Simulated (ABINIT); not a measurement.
HfN:

```
CELL_PARAMETERS angstrom
0.00000 2.25600 2.25600
2.25600 0.00000 2.25600
2.25600 2.25600 0.00000
ATOMIC_POSITIONS crystal
Hf 0.00000 0.00000 0.00000
N 0.50000 0.50000 0.50000
```

Base run:

```yaml
Program: ABINIT 10.8.3 (patched build)
Functional: LDA
Potentials_or_basis: PseudoDojo NC SR LDA v0.4.1 standard
Cutoff: 952 eV
k_mesh: 8 × 8 × 8
Occupations: fermi-dirac, width 0.05 eV
Spin: no spin polarisation
```

Its results: band gap on the k mesh none (metal or under the smearing width); pressure -12.8 GPa.

Question: The run is repeated on the same cell with these changes: functional from LDA to PBEsol; potentials or basis from PseudoDojo NC SR LDA v0.4.1 standard to PseudoDojo NC SR PBEsol v0.4.1 standard; cutoff from 952 eV to 980 eV. What comes out?

Answer: Band gap on the k mesh none (metal or under the smearing width); pressure -2.9 GPa.

Caveats: the cutoff is short for stress, so the pressure is rough (some runs).

Wall times with 2 atoms in the input: PBEsol single point, 6.2 s on 4 MPI ranks of Arm Neoverse V2; LDA single point, 21 s on one thread of Intel Xeon Platinum 8375C (Ice Lake). Launch command of the longer: `abinit run.abi > log 2>&1`. This isn't a like-for-like benchmark. The hosts were shared with other jobs.
